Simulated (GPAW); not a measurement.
Runs of GPAW 26.7.0 on MgB2. It takes space group P6/mmm (No. 191, hexagonal). The conventional cell has a = 3.085 Å, b = 3.085 Å, c = 3.523 Å, α = 90.00°, β = 90.00°, γ = 120.00°. Mg (site symmetry 6/mmm) is surrounded by 12 B at 2.51 Å. Around B (site symmetry -6m2) lie 3 B at 1.78 Å. 

```csv
task,level,potentials or basis,cell,eigensolver,optimizer,fmax,max steps,convergence,gap on the mesh (eV),pressure (GPa),relaxed volume (Å³/atom)
relaxation of cell and atoms,BLYP+D4,"PAW data sets generated in the run's folder for this functional, pw",relaxed,davidson,BFGS,0.02 eV/Å,40,density=1e-05 forces=0.0001,none,-0.1,9.19
relaxation of cell and atoms,PBEsol,"PAW data sets generated in the run's folder for this functional, pw",relaxed,-,FIRE,0.01 eV/Å,60,density=1e-05 forces=0.0001,none,-0.2,(a)
relaxation of cell and atoms,RPBE+D3(BJ),"the program's PAW data sets (release 1.2.1) made for this functional, pw",relaxed,-,LBFGS,0.02 eV/Å,40,density=1e-05 forces=0.0001,none,0.0,8.44
band structure,LDA,"the program's PAW data sets (release 1.2.1) made for this functional, pw",as given,-,-,-,-,-,-,(b),-
band structure,PBEsol,"PAW data sets generated in the run's folder for this functional, pw",as given,-,-,-,-,-,-,-3.1,-
```

Alike in all rows: no spin polarisation; k mesh 10 × 10 × 8; cutoff (eV) 800; smearing fermi-dirac 0.05 eV.

Q: Estimate the missing entries.

A: (a) 9.48; (b) -7.6.

Caveats: the real-space grid changes only in steps as the cell moves (some runs); pairwise dispersion overbinds metals, which lowers pressure and volume (some runs); the volume moved by -13 % from the deposited cell, more than functionals usually miss (some runs).

A gap of «none» marks a metal or a gap under the smearing width.

Runs at the PBE level aren't shown here.

Wall-clock times with 3 atoms in the input: LDA band structure, 46 s; PBEsol band structure, 51 s; BLYP+D4 cell relaxation, 2.4 min; RPBE+D3(BJ) cell relaxation, 2.6 min; PBEsol cell relaxation, 7.7 min. They ran on one thread of various Intel Xeon processors. This isn't a like-for-like benchmark. The hosts were shared, so the times are rough.
